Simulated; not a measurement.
A calculation with the program of LuAs (ASE script, structure from a CIF):

The input run.py:

```python
import json

import ase.io
import numpy as np
import spglib

import dft as az

atoms = ase.io.read("LuAs.cif")
cell, frac, numbers = spglib.find_primitive((atoms.cell[:], atoms.get_scaled_positions(), atoms.numbers), symprec=1e-5)
atoms = ase.Atoms(numbers, cell=cell, scaled_positions=frac, pbc=True)

calculation = (
    az.Crystal.from_ase(atoms)
    .calculation()
    .kpoints(8, 8, 8)
    .functional("pbe", dispersion="d4")
    .pseudopotentials(kind="paw", source="jth")
    .occupations(method="tetrahedron")
    .electric_field_gradient()
    .forces()
    .stress()
)
outcome = calculation.run(threads=2, events_out="events.jsonl")

report = outcome.report
for line in open("events.jsonl"):
    event = json.loads(line)
    if event["event"] == "scf_iter":
        d = event["data"]
        print(f"SCF {d['iter']:3d}  HF = {d['harris_foulkes_ev']:.6f} eV  dr2 = {d['dr2_ev']:.2e} eV")
    elif event["event"] in ("relax_step", "md_step"):
        d = event["data"]
        print(f"{event['event']} {d['step']:3d}  E = {d['lagrangian_ev']:.6f} eV")
np.set_printoptions(precision=5, suppress=True, linewidth=110)
print("converged:", report["converged"], "after", report["n_iterations"], "iterations")
print(f"free energy {report['free_energy_ev']:.6f} eV, Fermi level {report['fermi_energy_ev']:.4f} eV")
for key in ("band_edges_ev", "magnetization_mub", "site_moments_mub", "site_moments_nc_mub", "forces_ev_ang",
                "stress_gpa"):
    if report.get(key) is not None:
        print(key, np.array(report[key]), sep="\n")
```

Contents of LuAs.cif:

```cif
data_LuAs
_cell_length_a 5.67638149
_cell_length_b 5.67638149
_cell_length_c 5.67638149
_cell_angle_alpha 90.00000000
_cell_angle_beta 90.00000000
_cell_angle_gamma 90.00000000
_space_group_name_H-M_alt 'Fm-3m'
_space_group_name_Hall '-F 4 2 3'
_space_group_IT_number 225
loop_
_space_group_symop_operation_xyz
'x,y,z'
'-x,-y,-z'
'-y,x,z'
'y,-x,-z'
'-x,-y,z'
'x,y,-z'
'y,-x,z'
'-y,x,-z'
'x,-y,-z'
'-x,y,z'
'-y,-x,-z'
'y,x,z'
'-x,y,-z'
'x,-y,z'
'y,x,-z'
'-y,-x,z'
'z,x,y'
'-z,-x,-y'
'z,-y,x'
'-z,y,-x'
'z,-x,-y'
'-z,x,y'
'z,y,-x'
'-z,-y,x'
'-z,x,-y'
'z,-x,y'
'-z,-y,-x'
'z,y,x'
'-z,-x,y'
'z,x,-y'
'-z,y,x'
'z,-y,-x'
'y,z,x'
'-y,-z,-x'
'x,z,-y'
'-x,-z,y'
'-y,z,-x'
'y,-z,x'
'-x,z,y'
'x,-z,-y'
'-y,-z,x'
'y,z,-x'
'-x,-z,-y'
'x,z,y'
'y,-z,-x'
'-y,z,x'
'x,-z,y'
'-x,z,-y'
'x,y+1/2,z+1/2'
'-x,-y+1/2,-z+1/2'
'-y,x+1/2,z+1/2'
'y,-x+1/2,-z+1/2'
'-x,-y+1/2,z+1/2'
'x,y+1/2,-z+1/2'
'y,-x+1/2,z+1/2'
'-y,x+1/2,-z+1/2'
'x,-y+1/2,-z+1/2'
'-x,y+1/2,z+1/2'
'-y,-x+1/2,-z+1/2'
[... 41 lines left out ...]
'-x+1/2,-y,z+1/2'
'x+1/2,y,-z+1/2'
'y+1/2,-x,z+1/2'
'-y+1/2,x,-z+1/2'
'x+1/2,-y,-z+1/2'
'-x+1/2,y,z+1/2'
'-y+1/2,-x,-z+1/2'
'y+1/2,x,z+1/2'
'-x+1/2,y,-z+1/2'
'x+1/2,-y,z+1/2'
'y+1/2,x,-z+1/2'
'-y+1/2,-x,z+1/2'
'z+1/2,x,y+1/2'
'-z+1/2,-x,-y+1/2'
'z+1/2,-y,x+1/2'
'-z+1/2,y,-x+1/2'
'z+1/2,-x,-y+1/2'
'-z+1/2,x,y+1/2'
'z+1/2,y,-x+1/2'
'-z+1/2,-y,x+1/2'
'-z+1/2,x,-y+1/2'
'z+1/2,-x,y+1/2'
'-z+1/2,-y,-x+1/2'
'z+1/2,y,x+1/2'
'-z+1/2,-x,y+1/2'
'z+1/2,x,-y+1/2'
'-z+1/2,y,x+1/2'
'z+1/2,-y,-x+1/2'
'y+1/2,z,x+1/2'
'-y+1/2,-z,-x+1/2'
'x+1/2,z,-y+1/2'
'-x+1/2,-z,y+1/2'
'-y+1/2,z,-x+1/2'
'y+1/2,-z,x+1/2'
'-x+1/2,z,y+1/2'
'x+1/2,-z,-y+1/2'
'-y+1/2,-z,x+1/2'
'y+1/2,z,-x+1/2'
'-x+1/2,-z,-y+1/2'
'x+1/2,z,y+1/2'
'y+1/2,-z,-x+1/2'
'-y+1/2,z,x+1/2'
'x+1/2,-z,y+1/2'
'-x+1/2,z,-y+1/2'
'x+1/2,y+1/2,z'
'-x+1/2,-y+1/2,-z'
'-y+1/2,x+1/2,z'
'y+1/2,-x+1/2,-z'
'-x+1/2,-y+1/2,z'
'x+1/2,y+1/2,-z'
'y+1/2,-x+1/2,z'
'-y+1/2,x+1/2,-z'
'x+1/2,-y+1/2,-z'
'-x+1/2,y+1/2,z'
'-y+1/2,-x+1/2,-z'
'y+1/2,x+1/2,z'
'-x+1/2,y+1/2,-z'
'x+1/2,-y+1/2,z'
'y+1/2,x+1/2,-z'
'-y+1/2,-x+1/2,z'
'z+1/2,x+1/2,y'
'-z+1/2,-x+1/2,-y'
'z+1/2,-y+1/2,x'
'-z+1/2,y+1/2,-x'
'z+1/2,-x+1/2,-y'
'-z+1/2,x+1/2,y'
'z+1/2,y+1/2,-x'
'-z+1/2,-y+1/2,x'
'-z+1/2,x+1/2,-y'
'z+1/2,-x+1/2,y'
'-z+1/2,-y+1/2,-x'
'z+1/2,y+1/2,x'
'-z+1/2,-x+1/2,y'
'z+1/2,x+1/2,-y'
'-z+1/2,y+1/2,x'
'z+1/2,-y+1/2,-x'
'y+1/2,z+1/2,x'
'-y+1/2,-z+1/2,-x'
'x+1/2,z+1/2,-y'
'-x+1/2,-z+1/2,y'
'-y+1/2,z+1/2,-x'
'y+1/2,-z+1/2,x'
'-x+1/2,z+1/2,y'
'x+1/2,-z+1/2,-y'
'-y+1/2,-z+1/2,x'
'y+1/2,z+1/2,-x'
'-x+1/2,-z+1/2,-y'
'x+1/2,z+1/2,y'
'y+1/2,-z+1/2,-x'
'-y+1/2,z+1/2,x'
'x+1/2,-z+1/2,y'
'-x+1/2,z+1/2,-y'
loop_
_atom_site_label
_atom_site_type_symbol
_atom_site_symmetry_multiplicity
_atom_site_Wyckoff_symbol
_atom_site_fract_x
_atom_site_fract_y
_atom_site_fract_z
_atom_site_occupancy
Lu1 Lu 4 b 0.5000000000 0.0000000000 0.0000000000 1
As1 As 4 a 0.0000000000 0.0000000000 0.0000000000 1
```

Potentials or basis: JTH PAW.

Run with:

```console
$ python run.py
```

The cell is a database's computed one.

Question: Write the same calculation in another form: native input, structure typed inline.

Answer: As run:

Contents of input.yaml:

```yaml
crystal:
  lattice:
    - [0.0, 2.838190745, 2.838190745]
    - [2.838190745, 0.0, 2.838190745]
    - [2.838190745, 2.838190745, 0.0]
  atoms:
    - { symbol: Lu, position: [0.5, 0.5, 0.5] }
    - { symbol: As, position: [0.0, 0.0, 0.0] }
hamiltonian:
  xc: pbe
  pseudopotentials: { kind: paw, source: jth }
  dispersion: d4
kpoints:
  mp_grid: { grid: [8, 8, 8] }
scf:
  occupations: { method: tetrahedron }
output:
  forces: true
  stress: true
  efg: {}
  write_density: true
  write_potential: true
  elf: true
  volumetric_format: npy
```

Potentials or basis: JTH PAW.

Run with:

```bash
$ dft run input.yaml --threads 2 --pin off --max-ram 5120MiB --backend cpu --events-out ev --progress --plain --runs-dir out
```

Both were run:

|  | ASE script, structure from a CIF | native input, structure typed inline |
| --- | --- | --- |
| Pressure | -1.1 GPa | -1.1 GPa |
| Band gap on the k mesh | none (metal or under the smearing width) | none (metal or under the smearing width) |

Keys that steer only the numerical path or the files written may differ.

Caveat: pairwise dispersion overbinds metals, which lowers pressure and volume; with tetrahedron occupations forces and stress needn't match the slope of the energy.

Of two timed runs behind this (inputs of 2 atoms), the shorter took 6 s of wall time and the longer 6.9 s, on 2 threads of Intel Xeon Platinum 8488C (Sapphire Rapids). The hosts were shared with other jobs. The program was a development build.
